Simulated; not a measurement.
## Relaxing MoPd2

Method: DFT PBE, scalar-relativistic, plane waves, PAW. Settings: 420 eV cutoff, 18×18×18 k-mesh, Gaussian smearing of 0.10 eV, no spin polarisation.

What was changed in Pt2W: Pt → Pd, W → Mo on all its sites, cell and atoms relaxed.

Input:

```yaml
crystal:
  lattice:
    - [-1.3916063014, 1.9840494026, 4.1636770966]
    - [1.3916063014, -1.9840494026, 4.1636770966]
    - [1.3916063014, 1.9840494026, -4.1636770966]
  atoms:
    - { symbol: Pd, position: [0.6630217223, 0.6630217223, 0.0] }
    - { symbol: Pd, position: [0.3369782777, 0.3369782777, 0.0] }
    - { symbol: Mo, position: [0.0, 0.0, 0.0] }
basis:
  ecutwfc: 420
kpoints:
  mp_grid: { grid: [18, 18, 18] }
hamiltonian:
  xc: pbe
scf:
  occupations: { method: gaussian, width: 0.1 }
output:
  forces: true
  stress: true
  eigenvalues: true
relax:
  adjacent_minimum: "off"
  f_tol: 0.01
  max_steps: 60
  cell: { stress_tol: 0.1 }
```

F is the free energy. Steps run on the plane waves of an earlier cell, but the last one, and at times one on the way, on a freshly chosen basis, so a repeated geometry can differ a little in energy.

Steps:

```
step F − F(1) (eV) largest force component (eV/Å) V (Å³/atom) P (GPa)
   1         0.0000                           0.251       15.328    -2.77
   2         0.0035                           0.176       14.817     4.54
   3        -0.0106                           0.030       15.117    -0.01
   4        -0.0107                           0.003       15.115    -0.01
   5        -0.0107                           0.001       15.115     0.00
   6        -0.0105                           0.001       15.115     0.00
```

Relaxed structure:

```
CELL_PARAMETERS angstrom
-1.38140 1.98439 4.13538
1.38140 -1.98439 4.13538
1.38140 1.98439 -4.13538
ATOMIC_POSITIONS crystal
Pd 0.66518 0.66518 0.00000
Pd 0.33482 0.33482 0.00000
Mo 0.00000 0.00000 0.00000
```

Symmetry: Immm, No. 71, orthorhombic system. Conventional cell: a = 2.763 Å, b = 3.969 Å, c = 8.271 Å, α = 90.00°, β = 90.00°, γ = 90.00°. Pd (site symmetry mm2) is surrounded by 7 Pd at 2.73 to 2.80 Å and 5 Mo at 2.77 to 2.78 Å. Mo (site symmetry mmm) is surrounded by 2 Mo at 2.76 Å and 10 Pd at 2.77 to 2.78 Å.

The run converged. The run took of the order of 2.5 core-minutes.